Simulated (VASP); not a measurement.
# TlBr (Fm-3m) in VASP: notebook

The runs below take TlBr through single point, with PBE.

Program: VASP 6.6.1. These are calculated values, not measurements. Logs are shortened: lines on timing, memory, paths and dates and some standing lists are left out, and cuts for length are marked.

**1. Starting point**

Symmetry: Fm-3m, No. 225, cubic system. The conventional cell has a = 6.772 Å, b = 6.772 Å, c = 6.772 Å, α = 90.00°, β = 90.00°, γ = 90.00°. Tl (site symmetry m-3m) has 6 Br at 3.39 Å as nearest neighbours. Br (site symmetry m-3m) has 6 Tl at 3.39 Å as nearest neighbours.

The cell comes from a database or a generator and needn't be the stable form of this composition.

**2. Single point, PBE**

Contents of INCAR:

```
  ALGO = Fast
  EDIFF = 1E-7
  ENCUT = 520
  GGA = PE
  ISIF = 2
  ISMEAR = 0
  LASPH = T
  LCHARG = F
  LREAL = F
  LWAVE = F
  NBANDS = 17
  NELM = 60
  PREC = Accurate
  SIGMA = 0.01
```

Contents of KPOINTS:

```
k-points
0
Gamma
  5 5 5
```

Contents of POSCAR:

```
TlBr
1.0
    0.0000000000      3.3860212803      3.3860212803
    3.3860212803      0.0000000000      3.3860212803
    3.3860212803      3.3860212803      0.0000000000
Tl Br
1 1
Direct
    0.0000000000      0.0000000000      0.0000000000
    0.5000000000      0.5000000000      0.5000000000
```

Potentials or basis: VASP PAW PBE potentials, release 64 (Tl_d, Br).

On the command line:

```bash
cat potpaw_PBE.64/Tl_d/POTCAR potpaw_PBE.64/Br/POTCAR > POTCAR
mpirun -np 1 vasp_std > vasp.out
```

OUTCAR:

```text
EDIFF = 1E-7
   ENCUT = 520
   GGA = PE
   ISIF = 2
   ISMEAR = 0
   LASPH = T
   LREAL = F
   NELM = 60
   PREC = Accurate

 ion  position               nearest neighbor table
   1  0.000  0.000  0.000-   2 3.39   2 3.39   2 3.39   2 3.39   2 3.39   2 3.39
   2  0.500  0.500  0.500-   1 3.39   1 3.39   1 3.39   1 3.39   1 3.39   1 3.39

  LATTYP: Found a face centered cubic cell.
 ALAT       =     6.7720425606

  Lattice vectors:

 A1 = (   0.0000000000,   3.3860212803,   3.3860212803)
 A2 = (   3.3860212803,   0.0000000000,   3.3860212803)
 A3 = (   3.3860212803,   3.3860212803,   0.0000000000)

Analysis of symmetry for initial positions (statically):
=====================================================================
 Subroutine PRICEL returns:
 Original cell was already a primitive cell.

 Routine SETGRP: Setting up the symmetry group for a
 face centered cubic supercell.

 Subroutine GETGRP returns: Found 48 space group operations
 (whereof 48 operations were pure point group operations)
 out of a pool of 48 trial point group operations.

The static configuration has the point symmetry O_h .

Analysis of symmetry for dynamics (positions and initial velocities):
=====================================================================
 Subroutine PRICEL returns:
 Original cell was already a primitive cell.

 Routine SETGRP: Setting up the symmetry group for a
 face centered cubic supercell.

 Subroutine GETGRP returns: Found 48 space group operations
 (whereof 48 operations were pure point group operations)
 out of a pool of 48 trial point group operations.

The dynamic configuration has the point symmetry O_h .

 Subroutine INISYM returns: Found 48 space group operations
 (whereof 48 operations are pure point group operations),
 and found     1 'primitive' translations

----------------------------------------------------------------------------------------

                                     Primitive cell

  volume of cell :      77.6424

  direct lattice vectors                    reciprocal lattice vectors
     0.000000000  3.386021280  3.386021280    -0.147665936  0.147665936  0.147665936
     3.386021280  0.000000000  3.386021280     0.147665936 -0.147665936  0.147665936
     3.386021280  3.386021280  0.000000000     0.147665936  0.147665936 -0.147665936

  length of vectors
     4.788557217  4.788557217  4.788557217     0.255764903  0.255764903  0.255764903

  position of ions in fractional coordinates (direct lattice)
     0.000000000  0.000000000  0.000000000
     0.500000000  0.500000000  0.500000000

  ion indices of the primitive-cell ions
   primitive index   ion index
                 1           1
                 2           2

----------------------------------------------------------------------------------------

 KPOINTS: k-points

Automatic generation of k-mesh.
 Grid dimensions read from file:
 generate k-points for:    5    5    5

 Generating k-lattice:

  Cartesian coordinates                     Fractional coordinates (reciprocal lattice)
    -0.029533187  0.029533187  0.029533187     0.200000000  0.000000000  0.000000000
     0.029533187 -0.029533187  0.029533187     0.000000000  0.200000000  0.000000000
     0.029533187  0.029533187 -0.029533187     0.000000000  0.000000000  0.200000000

  Length of vectors
     0.051152981  0.051152981  0.051152981

  Shift w.r.t. Gamma in fractional coordinates (k-lattice)
     0.000000000  0.000000000  0.000000000

 Subroutine IBZKPT returns following result:
 ===========================================

 Found     10 irreducible k-points:

 Following reciprocal coordinates:
            Coordinates               Weight
  0.000000  0.000000  0.000000      1.000000
  0.200000  0.000000  0.000000      8.000000
  0.400000  0.000000  0.000000      8.000000
  0.200000  0.200000  0.000000      6.000000
  0.400000  0.200000  0.000000     24.000000
 -0.400000  0.200000  0.000000     24.000000
 -0.200000  0.200000  0.000000     12.000000
  0.400000  0.400000  0.000000      6.000000
 -0.400000  0.400000  0.000000     12.000000
 -0.400000  0.400000  0.200000     24.000000
   k-points           NKPTS =     10   k-points in BZ     NKDIM =     10   number of bands    NBANDS=     17
   number of dos      NEDOS =    301   number of ions     NIONS =      2
   total plane-waves  NPLWV =  46656
   dimension x,y,z NGX =    36 NGY =   36 NGZ =   36
   dimension x,y,z NGXF=    72 NGYF=   72 NGZF=   72
   ions per type =               1   1
   NGX,Y,Z   is equivalent  to a cutoff of  12.50, 12.50, 12.50 a.u.
   NGXF,Y,Z  is equivalent  to a cutoff of  25.00, 25.00, 25.00 a.u.
 SYSTEM =  unknown system
   PREC   = accura    normal or accurate (medium, high low for compatibility)
   ISTART =      0    job   : 0-new  1-cont  2-samecut
   ICHARG =      2    charge: 1-file 2-atom 10-const
   ISPIN  =      1    spin polarized calculation?
   LNONCOLLINEAR =      F non collinear calculations
   LSORBIT =      F    spin-orbit coupling
   LASPH  =      T    aspherical Exc in radial PAW
   ENCUT  =  520.0 eV  38.22 Ry    6.18 a.u.   8.90  8.90  8.90*2*pi/ulx,y,z
   NELM   =     60;   NELMIN=  2; NELMDL= -5     # of ELM steps
   EDIFF  = 0.1E-06   stopping-criterion for ELM
   LREAL  =      F    real-space projection
   EDIFFG = 0.1E-05   stopping-criterion for IOM
   NSW    =      0    number of steps for IOM
   IBRION =     -1    ionic relax: 0-MD 1-quasi-New 2-CG
   NFREE  =      0    steps in history (QN), initial steepest desc. (CG)
   ISIF   =      2    stress and relaxation
   ISYM   =      2    0-nonsym 1-usesym 2-fastsym
   POTIM  = 0.5000    time-step for ionic-motion
   TEBEG  =    0.0;   TEEND  =   0.0 temperature during run
   PSTRESS=    0.0 pullay stress
   NELECT =      20.0000    total number of electrons
   NUPDOWN=      -1.0000    fix difference up-down
   EMIN   =  10.00;   EMAX   =-10.00  energy-range for DOS
   EFERMI =   0.00;   METHOD = LEGACY
   ISMEAR =     0;   SIGMA  =   0.01  broadening in eV -4-tet -1-fermi 0-gaus
   EFERMI_NEDOS =   21; number of points for ismear=-14 and -15
   IALGO  =     68    algorithm
   IMIX   =      4    mixing-type and parameters
     AMIX     =   0.40;   BMIX     =  1.00
     AMIX_MAG =   1.60;   BMIX_MAG =  1.00
  volume/ion in A,a.u.               =      38.82       261.98
  Fermi-wavevector in a.u.,A,eV,Ry     =   1.041642  1.968418 14.762567  1.085018
  Thomas-Fermi vector in A             =   2.176272
   LORBIT       =      0    0 simple, 1 ext, 2 COOP (PROOUT), +10 PAW based schemes
   GGA     = PE    functional components
   LHFCALC =     F    Hartree Fock is set to
   AEXX    =    0.0000 exact exchange contribution
   IVDW    =     0    specifies the selected vdW correction
   LEPSILON=     F    determine dielectric tensor
   LRPA    =     F    only Hartree local field effects (RPA)
 non-spin polarized calculation
 RMM-DIIS sequential band-by-band and
 Gauss-broadening in eV      SIGMA  =   0.01
  energy-cutoff  :      520.00
  volume of cell :       77.64
 maximum number of plane-waves:      2107
   NGX = 17   NGY = 17   NGZ = 17

 number of electron      20.0000007 magnetization

 Free energy of the ion-electron system (eV)
  ---------------------------------------------------
  ext. energy  EPLUGINS =         0.00000000
  ---------------------------------------------------
  free energy    TOTEN  =        -5.63719834 eV

  energy without entropy =       -5.63719834  energy(sigma->0) =       -5.63719834

 E-fermi :   0.8542     XC(G=0):  -7.8542

 val. band max:        0.7786126713   @ k =   0.4000   0.0000   0.0000
 cond. band min:       3.5299589288   @ k =   0.4000   0.0000   0.0000
 fundamental gap:      2.7513462576
 Fermi energy:         0.8542108848

 k-point     1 :       0.0000    0.0000    0.0000
  band No.  band energies     occupation
      1     -12.6095      2.00000
      2      -8.9846      2.00000
      3      -8.9846      2.00000
      4      -8.9846      2.00000
      5      -8.9746      2.00000
      6      -8.9746      2.00000
[... 9 lines left out ...]
     16       9.1822      0.00000
     17       9.4364      0.00000

 k-point     2 :       0.2000    0.0000    0.0000
  band No.  band energies     occupation
      1     -12.5650      2.00000
      2      -8.9860      2.00000
      3      -8.9860      2.00000
      4      -8.9841      2.00000
      5      -8.9733      2.00000
      6      -8.9733      2.00000
[... 9 lines left out ...]
     16       9.8128      0.00000
     17      11.5014      0.00000

 k-point     3 :       0.4000    0.0000    0.0000
  band No.  band energies     occupation
      1     -12.4910      2.00000
      2      -8.9995      2.00000
      3      -8.9995      2.00000
      4      -8.9842      2.00000
      5      -8.9600      2.00000
      6      -8.9600      2.00000
[... 9 lines left out ...]
     16      11.3396      0.00000
     17      12.1993      0.00000

 k-point     4 :       0.2000    0.2000    0.0000
  band No.  band energies     occupation
      1     -12.5571      2.00000
      2      -8.9895      2.00000
      3      -8.9799      2.00000
      4      -8.9734      2.00000
      5      -8.9734      2.00000
      6      -8.9695      2.00000
[... 9 lines left out ...]
     16      10.8830      0.00000
     17      10.8833      0.00000

 k-point     5 :       0.4000    0.2000    0.0000
  band No.  band energies     occupation
      1     -12.5045      2.00000
      2      -8.9885      2.00000
      3      -8.9804      2.00000
      4      -8.9728      2.00000
      5      -8.9577      2.00000
      6      -8.9573      2.00000
[... 9 lines left out ...]
     16      12.1020      0.00000
     17      12.5388      0.00000

 k-point     6 :      -0.4000    0.2000    0.0000
  band No.  band energies     occupation
      1     -12.4796      2.00000
      2      -8.9918      2.00000
      3      -8.9840      2.00000
      4      -8.9745      2.00000
      5      -8.9590      2.00000
      6      -8.9471      2.00000
[... 9 lines left out ...]
     16      11.3967      0.00000
     17      12.7170      0.00000

 k-point     7 :      -0.2000    0.2000    0.0000
  band No.  band energies     occupation
      1     -12.5175      2.00000
      2      -8.9923      2.00000
      3      -8.9844      2.00000
      4      -8.9814      2.00000
      5      -8.9719      2.00000
      6      -8.9556      2.00000
[... 9 lines left out ...]
     16      10.9743      0.00000
     17      11.8652      0.00000

 k-point     8 :       0.4000    0.4000    0.0000
  band No.  band energies     occupation
      1     -12.5014      2.00000
      2      -8.9974      2.00000
      3      -8.9614      2.00000
      4      -8.9538      2.00000
      5      -8.9538      2.00000
      6      -8.9127      2.00000
[... 9 lines left out ...]
     16      12.4481      0.00000
     17      13.5040      0.00000

 k-point     9 :      -0.4000    0.4000    0.0000
  band No.  band energies     occupation
      1     -12.4862      2.00000
      2      -8.9913      2.00000
      3      -8.9703      2.00000
      4      -8.9570      2.00000
      5      -8.9532      2.00000
      6      -8.9066      2.00000
[... 9 lines left out ...]
     16      12.4977      0.00000
     17      12.6340      0.00000

 k-point    10 :      -0.4000    0.4000    0.2000
  band No.  band energies     occupation
      1     -12.4837      2.00000
      2      -8.9824      2.00000
      3      -8.9814      2.00000
      4      -8.9683      2.00000
      5      -8.9539      2.00000
      6      -8.9225      2.00000
[... 9 lines left out ...]
     16      12.3666      0.00000
     17      13.0298      0.00000

------------------------ aborting loop because EDIFF is reached ----------------------------------------

  FORCE on cell =-STRESS in cart. coord.  units (eV):
  Direction    XX          YY          ZZ          XY          YZ          ZX
  --------------------------------------------------------------------------------------
  -------------------------------------------------------------------------------------
  Total       -0.0100966     -0.0100966     -0.0100966      0.0000000     -0.0000000      0.0000000
  in kB       -0.2083462     -0.2083462     -0.2083462      0.0000000     -0.0000000      0.0000000
  external PRESSURE =      -0.2083462 kB  Pullay stress =       0.0000000 kB

 VOLUME and BASIS-vectors are now :
 -----------------------------------------------------------------------------
  energy-cutoff  :      520.00
  volume of cell :       77.64
      direct lattice vectors                 reciprocal lattice vectors
     0.000000000  3.386021280  3.386021280    -0.147665936  0.147665936  0.147665936
     3.386021280  0.000000000  3.386021280     0.147665936 -0.147665936  0.147665936
     3.386021280  3.386021280  0.000000000     0.147665936  0.147665936 -0.147665936

 POSITION                                       TOTAL-FORCE (eV/Angst)
 -----------------------------------------------------------------------------------
      0.00000      0.00000      0.00000         0.000000      0.000000      0.000000
      3.38602      3.38602      3.38602        -0.000000     -0.000000     -0.000000
 -----------------------------------------------------------------------------------
    total drift:                                0.000000      0.000000      0.000000

  FREE ENERGIE OF THE ION-ELECTRON SYSTEM (eV)
  ---------------------------------------------------
  free  energy   TOTEN  =        -5.6371983377 eV

  energy  without entropy=       -5.6371983377  energy(sigma->0) =       -5.63719834
```

Run time: 18 s. Hardware: 1 thread of AMD EPYC 7R13 (Zen 3), shared host; peak memory 0.17 GiB.

What came out:

```yaml
Free_energy: -5.6372 eV
Pressure: 0.0 GPa
Band_gap_on_the_k_mesh: 2.75 eV, direct
```

Caveat: spin-orbit coupling is left out, which as a rule narrows the gap of such compounds by several tenths of an eV; an odd mesh through Γ misses points on the zone boundary, where band edges often lie.

**3. Single point, PBE**

This run uses another cell than the first one, of 37.33 Å³/atom, 0.962 times its volume.

Contents of INCAR:

```
  PREC = Accurate
  ENCUT = 520
  EDIFF = 1E-6
  ISMEAR = 0
  SIGMA = 0.01
  LREAL = False
  LASPH = True
  NELM = 60
  ALGO = Normal
  ISIF = 2
  LWAVE = False
  LCHARG = True
  GGA = PE
  LELF = True
  LVHAR = True
  NBANDS = 17
```

Contents of KPOINTS:

```
Automatic mesh
0
Gamma
  5 5 5
```

Contents of POSCAR:

```
TlBr
1.0
    0.0000000000      3.3420420000      3.3420420000
    3.3420420000      0.0000000000      3.3420420000
    3.3420420000      3.3420420000      0.0000000000
Tl Br
1 1
Direct
    0.0000000000      0.0000000000      0.0000000000
    0.5000000000      0.5000000000      0.5000000000
```

Potentials or basis: VASP PAW PBE potentials, release 64 (Tl_d, Br).

On the command line:

```bash
cat potpaw_PBE.64/Tl_d/POTCAR potpaw_PBE.64/Br/POTCAR > POTCAR
mpirun -np 1 vasp_std > vasp.out
```

Run time: 15 s. Hardware: 1 thread of AMD EPYC 7R13 (Zen 3), shared host; peak memory 0.17 GiB.

The run converged. Its results:

* Free energy: -5.6308 eV
* Pressure: 0.7 GPa
* Band gap on the k mesh: 2.67 eV, direct

Levels at points of the mesh, in eV from the valence-band top:
| k point | band 8 | band 9 | band 10 | band 11 | band 12 | band 13 |
| --- | --- | --- | --- | --- | --- | --- |
| (0.00, 0.00, 0.00) | -1.42 | -1.42 | -1.42 | 6.37 | 6.37 | 6.37 |

Caveat: spin-orbit coupling is left out, which as a rule narrows the gap of such compounds by several tenths of an eV; an odd mesh through Γ misses points on the zone boundary, where band edges often lie.

(Continued in part 2 of 2.)
